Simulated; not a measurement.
Relaxation: RbZn4As3

input.yaml:

```yaml
crystal:
  lattice:
    - [4.132579, 0.0, 0.0]
    - [0.0, 4.132579, 0.0]
    - [0.0, 0.0, 10.258632]
  atoms:
    - { symbol: Rb, position: [0.0, 0.0, 0.5] }
    - { symbol: Zn, position: [0.0, 0.5, 0.15912] }
    - { symbol: Zn, position: [0.5, 0.0, 0.15912] }
    - { symbol: Zn, position: [0.0, 0.5, 0.84088] }
    - { symbol: Zn, position: [0.5, 0.0, 0.84088] }
    - { symbol: As, position: [0.5, 0.5, 0.29233] }
    - { symbol: As, position: [0.5, 0.5, 0.70767] }
    - { symbol: As, position: [0.0, 0.0, 0.0] }
  symmetry: { tolerance: 0.0003 }
kpoints:
  mp_grid: { grid: [4, 4, 2], shift: [0, 0, 0] }
magnetization:
  spin_polarized: false
scf:
  occupations: { method: fermi_dirac }
  eigensolver: { kind: davidson }
hamiltonian:
  pseudopotentials: { kind: paw }
  xc: pbe
basis:
  ecutwfc: 420
output:
  forces: true
  stress: true
  eigenvalues: true
relax:
  max_steps: 40
  cell: {}
```

The command:

```bash
dft run input.yaml --threads 1 --pin off --max-ram 2560MiB --backend cpu --events-out ev --progress --plain --runs-dir out
```

Origin of the cell: a database entry, scaled a little.

The smearing width isn't typed, so it takes its default of 0.1 eV.

Output (shortened):

```
SCF iter   1: F=—  HF=-31113.928583 eV  Δρ=1.39e-3  dr2=5.13e-3
SCF iter   2: F=—  HF=-31113.930408 eV  Δρ=7.45e-4  dr2=4.85e-3  defer=1
SCF iter   3: F=—  HF=-31113.929606 eV  Δρ=3.39e-4  dr2=5.06e-4  defer=2
SCF iter   4: F=—  HF=-31113.929499 eV  Δρ=7.50e-5  dr2=1.15e-5  defer=2
SCF iter   5: F=—  HF=-31113.929540 eV  Δρ=4.80e-5  dr2=4.21e-6  defer=1
SCF iter   6: F=—  HF=-31113.929539 eV  Δρ=1.22e-5  dr2=2.52e-7
SCF iter   7: F=-31113.929539 eV  HF=-31113.929539 eV  Δρ=3.23e-6  dr2=1.37e-8
relax step   1: F+E_penalty+E_count = -31113.929539 eV  Δ(F+E_penalty+E_count) = +0.000e0 eV  max|allowed force component| = 3.324e-1 eV/Å  Δτ_max = 0.0000 Å  P = +3.192 GPa  Ω = 175.199 Å³ […]
relax step   2: F+E_penalty+E_count = -31114.035173 eV  Δ(F+E_penalty+E_count) = -1.056e-1 eV  max|allowed force component| = 9.920e-2 eV/Å  Δτ_max = 0.0310 Å  P = +0.736 GPa  Ω = 183.727 Å³ […]
relax step   3: F+E_penalty+E_count = -31114.043230 eV  Δ(F+E_penalty+E_count) = -8.057e-3 eV  max|allowed force component| = 1.279e-2 eV/Å  Δτ_max = 0.0234 Å  P = +0.124 GPa  Ω = 186.695 Å³ […]
relax step   4: F+E_penalty+E_count = -31114.043384 eV  Δ(F+E_penalty+E_count) = -1.542e-4 eV  max|allowed force component| = 3.981e-3 eV/Å  Δτ_max = 0.0034 Å  P = -0.017 GPa  Ω = 187.213 Å³ […]
relax step   5: F+E_penalty+E_count = -31114.047941 eV  Δ(F+E_penalty+E_count) = -4.557e-3 eV  max|allowed force component| = 5.045e-3 eV/Å  Δτ_max = 0.0000 Å  P = -0.016 GPa  Ω = 187.213 Å³  stress off target by 2.61e-2 GPa […]
SCF 5 converged in 8 iterations: F = -31114.047941 eV  dr2 = 6.43e-12
basis re-selected at this cell: Δ(F+E_penalty+E_count) = -4.557e-3 eV, ΔP = +0.001 GPa vs the last step (what re-selecting the basis moved, of the pressure what is left beyond the Pulay corre […]
SCF converged after 8 iterations
Free energy (F): -31114.047941 eV
Harris-Foulkes:  -31114.047941 eV  (|F-HF|=2.91e-10)
Internal energy: -31114.015084 eV  (E = F + TS)
E sigma→0 (E₀):  -31114.031513 eV
Entropy (-TS):   -0.032856 eV (-4.107 meV/atom)
Fermi energy:    7.839670 eV
--- Per-component energies (eV) ---
  E_band       = -782.925637
  E_kinetic    = 1025.264762
  E_local      = -16555.832142  (includes V_loc(G=0)·N_el)
  E_nonlocal   = 615.069348
  E_hartree    = 7820.619224
  E_xc         = -916.616098
  E_vxc        = -581.970464  (∫ρ·V_xc dr)
  E_paw        = -15433.841575  (= ΣΔE_a)
  E_vpaw       = -926.694053  (= ΣTr[D̂ρ^β])
  E_aug_tail   = -0.001440  (compensation charges beyond the density's cutoff)
  E_ewald      = -7668.677164
  E_smearing   = -0.032856  (= −TS)
  Σ components = -31114.047941   (vs F -31114.047941, Δ=0.00e0)
--- Forces (eV/Å), atoms counted from 1 ---
  atom   1  Rb    -0.000000    -0.000000     0.000000
  atom   2  Zn     0.000000     0.000000    -0.003945
  atom   3  Zn     0.000000     0.000000    -0.003945
  atom   4  Zn     0.000000     0.000000     0.003945
  atom   5  Zn     0.000000     0.000000     0.003945
  atom   6  As     0.000000     0.000000    -0.005045
  atom   7  As     0.000000     0.000000     0.005045
  atom   8  As     0.000000     0.000000     0.000000
  max |Σ_I F_I| component: 0.0 eV/Å
--- Stress (GPa, compression-positive) ---
       -0.026052       0.000000       0.000000
        0.000000      -0.026052       0.000000
        0.000000       0.000000       0.004757
  P = ⅓ Tr σ = -0.0158 GPa (-0.158 kbar)
--- Relaxed structure (4 steps of the walk, 4 accepted, 1 SCFs on fresh bases) ---
  F+E_penalty+E_count = -31114.047941 eV   max|allowed force component| = 5.045e-3 eV/Å   (the final SCF, on the basis selected at the relaxed cell)
  cell:  # Å, volume = 187.2128 Å³
    - [4.257612, 0.0, 0.0]
    - [0.0, 4.257612, 0.0]
    - [0.0, 0.0, 10.327699]
  atoms:
    - { symbol: Rb, position: [0.0, 0.0, 0.5] }
    - { symbol: Zn, position: [0.0, 0.5, 0.155380] }
    - { symbol: Zn, position: [0.5, 0.0, 0.155380] }
    - { symbol: Zn, position: [0.0, 0.5, 0.844620] }
    - { symbol: Zn, position: [0.5, 0.0, 0.844620] }
    - { symbol: As, position: [0.5, 0.5, 0.287208] }
    - { symbol: As, position: [0.5, 0.5, 0.712792] }
    - { symbol: As, position: [0.0, 0.0, 0.0] }
```

Caveats: the k mesh is coarse if the cell is a metal; the relaxation held the start's symmetry, so the end may be a saddle point.

It ran for 120 s on 1 thread of Arm Neoverse N1 (shared host), peak memory 0.48 GiB, from the program's own first density.
